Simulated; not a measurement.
# KBH4: a single-point run

Wanted: field gradients for KBH4.

Program: an electronic-structure code. Level of theory: DFT, PBE, plane-wave PAW, default files, scalar-relativistic. These are calculated values, not measurements.

### Step 1. The system as given

The structure is monoclinic, space group P2_1/m (No. 11). Conventional cell: a = 4.663 Å, b = 4.678 Å, c = 6.549 Å, α = 90.00°, β = 90.07°, γ = 90.00°. Around K (site symmetry m) lie 12 H at 2.75 to 2.78 Å. B (site symmetry m) is surrounded by 4 H at 1.22 Å. H (site symmetry m) is surrounded by 1 B at 1.22 Å. H (site symmetry 1) is surrounded by 1 B at 1.22 Å.

Cell or atoms stand a little off a more symmetric structure (P4_2/nmc at a tolerance of 0.3 Å), so results at this geometry aren't those of that ideal crystal.

Coordinates:

```
K B H
1.0
     4.66337    0.00000    0.00000
     0.00000    4.67774    0.00000
    -0.00767    0.00000    6.54861
K B H
2 2 8
Direct
  0.75019 0.75000 0.75012
  0.24981 0.25000 0.24988
  0.25049 0.25000 0.74996
  0.74951 0.75000 0.25004
  0.53483 0.75000 0.14212
  0.74955 0.96359 0.35808
  0.96397 0.75000 0.14223
  0.03603 0.25000 0.85777
  0.25045 0.03641 0.64192
  0.25045 0.46359 0.64192
  0.46517 0.25000 0.85788
  0.74955 0.53641 0.35808
```

### Step 2. Input and run

input.yaml

```yaml
crystal:
  lattice:
    - [4.6633673117, 0.0, 0.0]
    - [0.0, 4.6777412272, 0.0]
    - [-0.0076661495, 0.0, 6.5486111414]
  atoms:
    - { symbol: K, position: [0.75019247, 0.75, 0.75012039] }
    - { symbol: K, position: [0.24980753, 0.25, 0.24987961] }
    - { symbol: B, position: [0.2504897, 0.25, 0.74995806] }
    - { symbol: B, position: [0.7495103, 0.75, 0.25004194] }
    - { symbol: H, position: [0.53482504, 0.75, 0.14211604] }
    - { symbol: H, position: [0.74955405, 0.96359308, 0.35808484] }
    - { symbol: H, position: [0.96397217, 0.75, 0.1422317] }
    - { symbol: H, position: [0.03602783, 0.25, 0.8577683] }
    - { symbol: H, position: [0.25044595, 0.03640692, 0.64191516] }
    - { symbol: H, position: [0.25044595, 0.46359308, 0.64191516] }
    - { symbol: H, position: [0.46517496, 0.25, 0.85788396] }
    - { symbol: H, position: [0.74955405, 0.53640692, 0.35808484] }
kpoints:
  mp_grid: { grid: [6, 6, 4] }
scf:
  occupations: { method: fermi_dirac, width: 0.02 }
  convergence: { dr2_threshold: 1.0e-16 }
  max_iter: 50
hamiltonian:
  xc: pbe
  pseudopotentials: { kind: paw }
output:
  forces: true
  stress: true
  populations: true
  efg:
    quadrupole_moments_barn: { K: 0.0603, B: 0.04059, H: 0.00285783 }
    contact_densities: true
```

Started as:

```console
$ dft run input.yaml --threads 1 --pin off --max-ram 2560MiB --backend cpu --events-out ev --progress --plain --runs-dir out
```

Q: Will this input give a usable result? If not, why, and what should change?

This run ends as converged. That alone doesn't make the input a sound one.

Look at the input: scf.convergence.dr2_threshold is 1.0e-16. The risk: threshold needlessly tight. Once met, so tight a threshold does no harm; it costs cycles.

Run again and compare: delete scf.convergence.dr2_threshold (the default then holds).

Run times: of two timed runs behind this (inputs of 12 atoms), the shorter took 17 s of wall time and the longer 21 s, on one thread of Arm Neoverse V1. The hosts were shared with other jobs. The program was a development build.
